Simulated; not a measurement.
## Mg₂SnO₄ — O-17 NMR of the central transition

Cell: a computed structure from the Materials Project (it need not be an observed phase).

```cif
data_Mg2SnO4
_symmetry_space_group_name_H-M 'Fd-3m:1'
_symmetry_Int_Tables_number 227
_cell_length_a 8.6799
_cell_length_b 8.6799
_cell_length_c 8.6799
_cell_angle_alpha 90.000
_cell_angle_beta 90.000
_cell_angle_gamma 90.000
loop_
_atom_site_label
_atom_site_type_symbol
_atom_site_symmetry_multiplicity
_atom_site_Wyckoff_symbol
_atom_site_fract_x
_atom_site_fract_y
_atom_site_fract_z
Mg Mg 16 d 0.3750 0.3750 0.6250
Sn Sn 8 a 0.7500 0.7500 0.2500
O O 32 e 0.6173 0.8827 0.1173
```

One atom of each set is listed; the run and its k-mesh use a cell of 14 atoms with edges of 6.14, 6.14, 6.14 Å.

All values are calculated (DFT, PBE, plane waves and PAW, with spin–orbit coupling, 420 eV cutoff, Γ-centred 5×5×5 k-points, Fermi–Dirac smearing 0.02 eV), not measured.

O-17 has I = 5/2 and Q = -25.58 mb (Pyykkö 2018); at 14.1 T its Larmor frequency is ν₀ = 81.4 MHz. Only the quadrupole interaction is simulated: positions count from each site's isotropic chemical shift, and J coupling is left out, as are shift anisotropy and dipolar coupling, which fast spinning averages.

(1) What does the O-17 spectrum (fast magic-angle spinning) show for each site?

Answers

(1) 

```tsv
site	first shell	C_Q (MHz)	η	P_Q (MHz)	δ_QIS (ppm)	breadth (kHz)
O	1 Sn at 2.00 Å, 3 Mg at 2.10 Å	-6.26	0.00	6.26	-35.5	6.19
```

δ_QIS = −(ν_Q²/30ν₀²)[I(I+1) − 3/4](1 + η²/3) × 10⁶ ppm with ν_Q = 3|C_Q|/[2I(2I−1)]; it falls as 1/B₀² in ppm, and the breadth as 1/B₀ in kHz.

An axis of threefold or higher order runs through O, so V_zz lies along it and η is zero.

The run behind this (14 atoms in its input) took 48 s of wall time on one thread of Intel Xeon 6975P-C (Granite Rapids). Launch command: `dft run input.yaml --threads 1 --pin off --max-ram 2560MiB --backend cpu --events-out ev --progress --plain --runs-dir out`. The host was shared with other jobs. The program was a development build.
